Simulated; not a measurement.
All cells below were computed with PBEsol (plane-wave PAW, no spin polarisation, atoms fixed as given).

Question: Which of them gave these results: gap on the mesh 7.08 eV, pressure 0.2 GPa, largest force 0.05 eV/Å, largest positive Bader charge +2.14 e?
A.
AgCl (420 eV, 11×11×11 mesh on the cell that ran, as a rule the primitive one, fermi-dirac 0.1 eV)
```cif
data_structure
_symmetry_space_group_name_H-M 'Fm-3m'
_symmetry_Int_Tables_number 225
_cell_length_a 5.5149
_cell_length_b 5.5149
_cell_length_c 5.5149
_cell_angle_alpha 90.000
_cell_angle_beta 90.000
_cell_angle_gamma 90.000
_cell_volume 167.74
loop_
_atom_site_label
_atom_site_type_symbol
_atom_site_symmetry_multiplicity
_atom_site_Wyckoff_symbol
_atom_site_fract_x
_atom_site_fract_y
_atom_site_fract_z
_atom_site_occupancy
Cl1 Cl 4 b 0.50000 0.00000 0.00000 1
Ag1 Ag 4 a 0.00000 0.00000 0.00000 1
```
B.
Rb2NaScF6 (420 eV, 5×5×5 mesh on the cell that ran, as a rule the primitive one, fermi-dirac 0.1 eV)
```cif
data_structure
_symmetry_space_group_name_H-M 'Fm-3m'
_symmetry_Int_Tables_number 225
_cell_length_a 8.5744
_cell_length_b 8.5744
_cell_length_c 8.5744
_cell_angle_alpha 90.000
_cell_angle_beta 90.000
_cell_angle_gamma 90.000
_cell_volume 630.40
loop_
_atom_site_label
_atom_site_type_symbol
_atom_site_symmetry_multiplicity
_atom_site_Wyckoff_symbol
_atom_site_fract_x
_atom_site_fract_y
_atom_site_fract_z
_atom_site_occupancy
Rb1 Rb 8 c 0.25000 0.75000 0.75000 1
Sc1 Sc 4 a 0.00000 0.00000 0.00000 1
F1 F 24 e 0.23420 0.00000 0.00000 1
Na1 Na 4 b 0.50000 0.00000 0.00000 1
```
C.
RbTeAu (420 eV, 5×5×4 mesh on the cell that ran, as a rule the primitive one, methfessel-paxton 0.027 eV)
```
Te Au Rb
1.0
     5.94615    0.00000    0.00000
     0.00000    5.08669    0.00000
     0.00000    0.00000    7.21732
Te Au Rb
2 2 2
Direct
  0.25000 0.00000 0.29650
  0.75000 0.00000 0.70350
  0.00000 0.00000 0.00000
  0.50000 0.00000 0.00000
  0.25000 0.50000 0.70730
  0.75000 0.50000 0.29270
```

Answer: B. The others gave RbTeAu: gap 0.81 eV, -0.3 GPa; AgCl: gap 0.76 eV, -1.9 GPa.

Origins: Rb2NaScF6, a known structure type with other elements, at an estimated volume; RbTeAu, a database entry at a rescaled volume; AgCl, a known structure type with other elements, at an estimated volume. Caveats for one or more cells: no spin-orbit coupling, which can shift this gap by tenths of an eV.

Run times: 3 timed runs behind this (inputs of 2 to 10 atoms) took 9.5 to 74 s of wall time each, on one thread (processor not recorded). The program was a development build.
